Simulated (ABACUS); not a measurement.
**InP: single point with PBE**

Crystal: InP.

```
CELL_PARAMETERS angstrom
4.16811 0.00000 0.00000
-2.08406 3.60969 0.00000
0.00000 0.00000 6.83999
ATOMIC_POSITIONS crystal
In 0.33333 0.66667 0.00020
In 0.66667 0.33333 0.50020
P 0.33333 0.66667 0.37480
P 0.66667 0.33333 0.87480
```

Measurements of this composition are mostly on another form, of space group No. 216.

- Program: ABACUS 3.10.1
- Task: single point
- Functional: PBE
- Potentials or basis: SPMS ONCV 1.0 PBE
- Cutoff: 966 eV
- Density cutoff: 3864 eV
- Basis: plane waves
- k mesh: 5 × 5 × 3
- Occupations: fermi-dirac, width 0.05 eV
- Spin: no spin polarisation

| Item | Value |
| --- | --- |
| Pressure | 1.9 GPa |
| Largest force | 0.008 eV/Å |
| Band gap on the k mesh | 0.65 eV, direct |

Forces in eV/Å, atoms in the order of the input:
```
In   0.000  0.000  0.008
In   0.000  0.000  0.008
P    0.000  0.000 -0.008
P    0.000  0.000 -0.008
```

Stress tensor (GPa, compression positive):
```
1.98 0.00 0.00
0.00 1.98 0.00
0.00 0.00 1.85
```

Levels at points of the mesh, in eV from the valence-band top:
```csv
k point,band 15,band 16,band 17,band 18,band 19,band 20,band 21,band 22
"(0.00, 0.00, 0.00)",-1.00,-0.10,0.00,0.00,0.65,1.19,3.95,3.95
```

It took 11 s on 4 MPI ranks on Intel(R) Xeon(R) Platinum 8488C (Sapphire Rapids), on a shared host, peak memory 0.56 GiB a rank.

Caveat: there are fewer bands than atomic start orbitals, so a level may be missed at k points of high symmetry; spin-orbit coupling is left out, which moves the levels of the heavy elements.
